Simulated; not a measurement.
## NbP₂: clamped-ion strain scan

Computed with DFT PBEsol, scalar-relativistic, plane waves, PAW. Cutoff 420 eV, Γ-centred 16×16×8 k-points, Gaussian smearing of 0.15 eV. No spin polarisation. Energies are free energies at this smearing, counted from the undisturbed cell; pressure is positive in compression.

The starting cell (relaxed at this level; it needn't be the usual structure):

```xyz
6
Lattice="4.4090 -1.6202 0.0091 4.4090 1.6202 0.0091 -3.6397 0.0000 6.5518" Properties=species:S:1:pos:R:3 pbc="T T T"
Nb    4.5022    0.0000    5.2564
Nb    0.6762    0.0000    1.3136
P     1.9955    0.0000    5.8986
P     3.1829    0.0000    0.6714
P    -0.7292    0.0000    3.4481
P     5.9076    0.0000    3.1219
```

The cell is strained by ε times the Voigt pattern (1, 0, 0, 0, 0, 0) (xx, yy, zz, yz, xz, xy; engineering shear) with fractional coordinates fixed. The cell is metallic on the mesh throughout.

| ε | ΔE (meV/atom) |
| --- | --- |
| -0.0200 | 8.4 |
| -0.0100 | 2.1 |
| 0.0000 | 0.0 |
| 0.0050 | 0.5 |
| 0.0150 | 4.3 |

**Question.** Predict the stress summed along the pattern (GPa, tension positive) at each point.

**Answer.**
| ε | stress summed along the pattern (GPa, tension positive) |
| --- | --- |
| -0.0200 | -8.88 |
| -0.0100 | -4.27 |
| 0.0000 | -0.01 |
| 0.0050 | 2.00 |
| 0.0150 | 5.77 |

Run times: 5 of the runs behind this (PBEsol single point; inputs of 6 atoms) took 32 to 74 s of wall time each (median 55 s), on 1 to 2 threads of Arm Neoverse V2. Launch command of the longest: `dft run input.yaml --threads 1 --pin off --max-ram 2560MiB --backend cpu --events-out ev --progress --plain --runs-dir out`. The hosts were shared with other jobs. The program was a development build.
